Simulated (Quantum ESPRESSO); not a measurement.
**RuN in Quantum ESPRESSO: the effect of functional**

RuN:

```
Ru N
1.0
     0.00000    2.28214    2.28214
     2.28214    0.00000    2.28214
     2.28214    2.28214    0.00000
Ru N
1 1
Direct
  0.00000 0.00000 0.00000
  0.25000 0.25000 0.25000
```

The cell comes from a database or a generator and needn't be the stable form of this composition.

Alike in all runs:

```yaml
Program: Quantum ESPRESSO 7.5
Task: phonons
Cutoff: 612 eV
Density_cutoff: 4898 eV
k_mesh: 8 × 8 × 8
Occupations: cold, width 0.2 eV
Spin: no spin polarisation
```

Each run relaxes the cell or the atoms first.

```csv
functional,potentials or basis,relaxed volume (Å³/atom),highest phonon frequency (cm⁻¹)
LDA,GBRV 1.5 LDA,?,?
PBEsol,GBRV 1.5 PBEsol,11.36,536
PW91,GBRV 1.5 PBE,11.75,503
AM05,GBRV 1.5 PBE,11.35,537
WC,GBRV 1.5 PBE,11.45,530
vdW-DF-cx,GBRV 1.5 PBE,11.48,526
```

Task: What does the run with functional LDA give?

Result: Relaxed volume 11.17 Å³/atom; highest phonon frequency 553 cm⁻¹.

Caveats: the mesh is thin for the phonons of a metal; the potentials were made for another functional, which shifts forces and pressure (some runs).

Runs at the PBE level aren't shown here.

Wall time of the runs: PW91 phonon run, 2.4 min; LDA phonon run, 2.4 min; WC phonon run, 2.5 min; AM05 phonon run, 2.5 min; PBEsol phonon run, 2.5 min; vdW-DF-cx phonon run, 6.8 min. They ran on one thread of Arm Neoverse V1. Each time covers all that its run computed. The hosts were shared with other jobs.
